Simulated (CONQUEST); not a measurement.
Set up this calculation in CONQUEST 1.3, as the native input.

```
Task                : density of states
Functional          : LDA-PZ
Potentials or basis : PseudoDojo NC LDA, DZP, grid cutoff 80 Ha
k mesh              : 7 × 7 × 5
Occupations         : fermi-dirac, width 0.05 eV
Spin                : no spin polarisation
Solver              : diagonalisation
SCF tolerance       : 1e-06
```

The system is BeS.

```
CELL_PARAMETERS angstrom
3.42947 0.00000 0.00000
0.00000 3.42947 0.00000
0.00000 0.00000 4.85000
ATOMIC_POSITIONS crystal
S 0.49552 0.99551 0.73691
S 0.99552 0.49551 0.23691
Be 0.48909 0.51894 0.50279
Be 0.98909 0.01894 0.00279
```

The cell isn't the ideal one: atoms moved at random, drawn with an rms of 0.1 Å.

The input as run:

Conquest_input

```
IO.Title BeS
IO.Coordinates coords.dat
IO.FractionalAtomicCoords T
IO.Iprint 2
IO.Iprint_init 1
General.NumberOfSpecies 2
General.PseudopotentialType hamann
General.FunctionalType 1
General.DifferentFunctional T
AtomMove.TypeOfRun static
AtomMove.FullStress T
Grid.GridCutoff 80
DM.SolutionMethod diagon
Diag.MPMesh T
Diag.GammaCentred T
Diag.MPMeshX 7
Diag.MPMeshY 7
Diag.MPMeshZ 5
Diag.kT 0.00183747
minE.SCTolerance 1e-6
SC.MaxIters 100
IO.AtomChargeOutput T
General.NeutralAtom F
SC.WaveDependentMetric T
IO.writeDOS T
IO.write_proj_DOS T
IO.DumpChargeDensity T
IO.DumpTotPot T
%block ChemicalSpeciesLabel
1 32.070 S
2 9.010 Be
%endblock
```

coords.dat

```
    6.4807550634     0.0000000000     0.0000000000
    0.0000000000     6.4807550634     0.0000000000
    0.0000000000     0.0000000000     9.1651717044
4
  0.4955195000   0.9955125000   0.7369135000 1 T T T
  0.9955195000   0.4955125000   0.2369135000 1 T T T
  0.4890855000   0.5189425000   0.5027935000 2 T T T
  0.9890855000   0.0189425000   0.0027935000 2 T T T
```

Conquest_input (lines added for PostProcessCQ)

```
Process.Job pdos
Process.min_DOS_E -0.9023
Process.max_DOS_E 0.0977
Process.sigma_DOS 0.003
Process.n_DOS 501
Process.pDOS_l_resolved T
```

Potentials or basis: PseudoDojo NC LDA, DZP, grid cutoff 80 Ha.

Command:

```bash
$ Conquest
$ PostProcessCQ   # after the lines are added to Conquest_input
```

It gave:

* Band gap on the k mesh: 2.66 eV
* Mulliken charges: S -0.22; Be +0.22 e

Caveat: Mulliken charges move with the basis; an odd mesh through Γ misses points on the zone boundary, where band edges often lie; the basis of atomic orbitals isn't converged, which shifts pressures, moduli and gaps.

Run time: 23 s on 1 thread of Intel(R) Xeon(R) Platinum 8375C CPU @ 2.90GHz (Ice Lake) (shared host), peak memory 0.24 GiB.
